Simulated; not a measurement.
# Varying the input for Li

The reference input for the program (plane-wave DFT with PAW):

```yaml
crystal:
  lattice:
    - [3.1110021516, 0.0, 0.0]
    - [-1.5555010758, 2.6942068945, 0.0]
    - [0.0, 0.0, 5.093]
  atoms:
    - { symbol: Li, position: [0.3333333333, 0.6666666667, 0.25] }
    - { symbol: Li, position: [0.6666666667, 0.3333333333, 0.75] }
basis:
  ecutwfc: 420
kpoints:
  mp_grid: { grid: [9, 9, 6] }
hamiltonian:
  xc: pbe
scf:
  occupations: { method: gaussian, width: 0.1 }
output:
  forces: true
  stress: true
  eigenvalues: true
```

Command:

```bash
dft run input.yaml --threads 1 --pin off --max-ram 1331MiB --backend cpu --events-out ev --progress --plain --runs-dir out
```

The run converges in 6 SCF iterations on 48 irreducible k-points: pressure -0.66 GPa, no gap.

These settings were drawn at random to show what each does; none of the numbers is a converged property of the crystal. Each trial's input is given as a difference from the reference's; energies are extrapolated to zero smearing where there is one, and pressure is positive in compression.

**Question.** Trial 1:

```diff
 kpoints:
-  mp_grid: { grid: [9, 9, 6] }
+  mp_grid: { grid: [3, 3, 2] }
+  band_path: { path: [VBM, CBM], npoints: 5 }
 hamiltonian:
-  xc: pbe
+  xc: lda
 scf:
-  occupations: { method: gaussian, width: 0.1 }
+  occupations: { method: gaussian, width: 0.13 }
+  convergence: { dr2_threshold: "1e-6 eV" }
+accuracy: medium
+magnetization:
+  spin_polarized: true
+  initial_magnetization: 0.0
```

What happens?

**Answer.** The run converges in 5 SCF iterations on 6 irreducible k-points: pressure -1.44 GPa, no gap, cell moment 0.00 μB. It warns that the SCF threshold is loose for the forces; that no starting moments were given; that the state wasn't tested for a lower one; that the SCF threshold is loose for the stress.

**Question.** Trial 2:

```diff
 crystal:
   atoms:
-    - { symbol: Li, position: [0.6666666667, 0.3333333333, 0.75] }
+    - { symbol: li, position: [0.666667, 0.333333, 0.75] }
 basis:
-  ecutwfc: 420
+  ecutwfc: "23 Ha"
 scf:
-  occupations: { method: gaussian, width: 0.1 }
+  occupations: { method: fixed }
+  max_iter: 52
```

How does this run end?

**Answer.** The program refuses the input:

```text
Error: YAML parse error: error: line 8 column 17: `li` is not an element symbol (H … Og, case-exact)
```

Next try, with these keys changed back:

```diff
 crystal:
   atoms:
-    - { symbol: li, position: [0.666667, 0.333333, 0.75] }
+    - { symbol: Li, position: [0.6666666667, 0.3333333333, 0.75] }
```

The run converges in 6 SCF iterations on 48 irreducible k-points: energy 363 meV per atom above the reference, pressure 0.29 GPa, no gap. It warns that bands overlap at the filling; that the bands looked metallic on the way.

**Question.** Trial 3:

```diff
 basis:
-  ecutwfc: 420
+  ecutwfc: 370
 output:
-  stress: true
+  stress: false
+magnetization:
+  spin_polarized: true
+  initial_magnetization: 4.0
```

What does the program give?

**Answer.** The run converges in 14 SCF iterations on 48 irreducible k-points: energy 0.03 meV per atom above the reference, no gap, cell moment 0.00 μB. It warns that the cutoff lies under the recommended one, 420 eV for these potentials; that the starting moments were lost.

**Question.** Trial 4:

```diff
 basis:
-  ecutwfc: 420
+  ecutwfc: 380
 scf:
-  occupations: { method: gaussian, width: 0.1 }
+  occupations: { method: methfessel_paxton, width: "0.005 Ry" }
```

What happens?

**Answer.** The run converges in 3 SCF iterations on 48 irreducible k-points: energy 0.26 meV per atom above the reference, pressure -0.66 GPa, no gap. It warns that the cutoff lies under the recommended one, 420 eV for these potentials.

**Question.** Trial 5 (volume scaled):

```diff
 crystal:
   lattice:
-    - [3.1110021516, 0.0, 0.0]
-    - [-1.5555010758, 2.6942068945, 0.0]
-    - [0.0, 0.0, 5.093]
+    - [3.0169301664, 0.0, 0.0]
+    - [-1.5084650832, 2.6127381656, 0.0]
+    - [0.0, 0.0, 4.9389954069]
 scf:
-  occupations: { method: gaussian, width: 0.1 }
+  occupations: { method: gaussian, width: 0.12 }
+  mixing: { algorithm: broyden, ndim: 1, beta: 1.0, preconditioner: none }
+  max_iter: 82
 output:
+  populations: true
```

What does the program give?

**Answer.** The run converges in 3 SCF iterations on 48 irreducible k-points: energy 0.99 meV per atom below the reference, pressure 0.59 GPa, no gap.

**Question.** Trial 6:

```diff
 basis:
-  ecutwfc: 420
+  ecutwfc: 350
 kpoints:
-  mp_grid: { grid: [9, 9, 6] }
+  mp_grid: { kspacing: 0.8 }
 scf:
+  n_extra_bands: 0
+  convergence: { dr2_threshold: "1e-9 eV" }
+  max_iter: 95
+magnetization:
+  spin_polarized: true
+  noncollinear: true
```

How does this run end?

**Answer.** The program refuses the input:

```text
Error: inconsistent input (magnetization.noncollinear, magnetization.spin_polarized): are mutually exclusive — non-collinear runs carry the full vector magnetisation; drop spin_polarized
```

Next try, with these keys changed back:

```diff
-magnetization:
-  spin_polarized: true
-  noncollinear: true
```

The program refuses the input:

```text
Error: inconsistent input (scf.n_extra_bands, scf.occupations.method): n_bands = 3 leaves no empty band above the 3 bands per channel that the deck's 6 electrons occupy, and the occupations search for the Fermi level (a smearing at a finite width, or tetrahedra): a level found among occupied bands alone can fill a metal as an insulator …
```

Next try, with these keys changed back:

```diff
 scf:
-  n_extra_bands: 0
```

The run converges in 6 SCF iterations on 6 irreducible k-points: energy 33.2 meV per atom below the reference, pressure -0.67 GPa, no gap. It warns that the cutoff lies under the recommended one, 420 eV for these potentials; that the SCF threshold is loose for the stress.